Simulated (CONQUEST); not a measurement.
**ZrS under changes of volume**

One of the cells (18.450 Å³/atom); the others are scaled copies at fixed shape and fractional positions:

```xyz
4
Lattice="3.7369 0.0000 0.0000 0.0000 3.7369 0.0000 0.0000 0.0000 5.2848" Properties=species:S:1:pos:R:3 pbc="T T T"
Zr    0.0000    0.0000    0.0000
Zr    1.8684    1.8684    2.6424
S     0.0000    0.0000    2.6424
S     1.8684    1.8684    0.0000
```

* Program: CONQUEST 1.3
* Functional: PBE
* Potentials or basis: PseudoDojo NC PBE, DZP, grid of 36 × 36 × 60 points
* k mesh: 7 × 7 × 5
* Occupations: fermi-dirac, width 0.05 eV
* Spin: no spin polarisation

```csv
volume (Å³/atom),energy over the lowest point (meV/atom),pressure (GPa)
17.003,25.04,8.8
17.364,9.42,5.1
18.088,0.00,-0.5
18.450,?,?
18.811,13.40,-5.6
19.173,28.45,-7.4
```

What does the run at 18.450 Å³/atom give?

Energy over the lowest point 3.51 meV/atom; pressure -2.9 GPa.

Worked out: A Birch-Murnaghan fit of order 3 (a polynomial in V^(-2/3)) to the other rows has its minimum at 18.00 Å³/atom with B0 = V·E''(V) = 134 GPa and B' = 3.5. It gives 4.00 meV/atom at 18.450 Å³/atom, against the run's 3.51, and -dE/dV = -3.1 GPa, against -2.9.

Energies are extrapolated to zero smearing.

Caveats: the basis of atomic orbitals isn't converged, which shifts pressures, moduli and gaps; the run breaks the cell's symmetry a little.

Time and hardware: 6 timed runs behind this (PBE equation of state) took 60 to 64 s of wall time each (median 62 s), on one thread of Intel Xeon Platinum 8488C (Sapphire Rapids). Launch command: `Conquest`. The hosts were shared, so the times are rough.
